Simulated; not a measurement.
Cu under changes of volume

One of the cells (11.810 Å³/atom); the others are scaled copies at fixed shape and fractional positions:

```xyz
1
Lattice="0.0000 1.8075 1.8075 1.8075 0.0000 1.8075 1.8075 1.8075 0.0000" Properties=species:S:1:pos:R:3 pbc="T T T"
Cu    0.0000    0.0000    0.0000
```

| Quantity | Value |
| --- | --- |
| Program | unnamed code |
| Functional | r2SCAN |
| Potentials or basis | all-electron LAPW, scalar-relativistic |
| Cutoff | 295 eV (chosen from the basis error) |
| Basis error allowed | 0.001 eV/atom |
| k mesh | 13 × 13 × 13 |
| Occupations | fermi-dirac, width 0.05 eV |
| Spin | no spin polarisation |

```tsv
volume (Å³/atom)	energy over the lowest point (meV/atom)	pressure (GPa)
11.102	4.57	5.0
11.338	0.00	1.3
11.574	0.62	-2.0
11.810	5.84	-5.0
12.047	?	?
12.283	27.90	-9.8
12.519	43.89	-11.8
```

**Question.** What does the run at 12.047 Å³/atom give?

**Answer.** Energy over the lowest point 15.10 meV/atom; pressure -7.5 GPa.

Worked out: A Birch-Murnaghan fit of order 3 (a polynomial in V^(-2/3)) to the other rows has its minimum at 11.43 Å³/atom with B0 = V·E''(V) = 162 GPa and B' = 5.0. It gives 15.10 meV/atom at 12.047 Å³/atom, against the run's 15.10, and -dE/dV = -7.5 GPa, against -7.5.

Energies are extrapolated to zero smearing.

Time and hardware: 7 timed runs behind this (r2SCAN single point) took 8.2 to 11 s of wall time each (median 9.5 s), on one thread of AMD EPYC 7R43 (Zen 3). Launch command: `dft run input.yaml --threads 1 --pin off --max-ram 3072MiB --backend cpu --events-out ev --progress --plain --runs-dir out`. The hosts were shared, so the times are rough. The program was a development build.
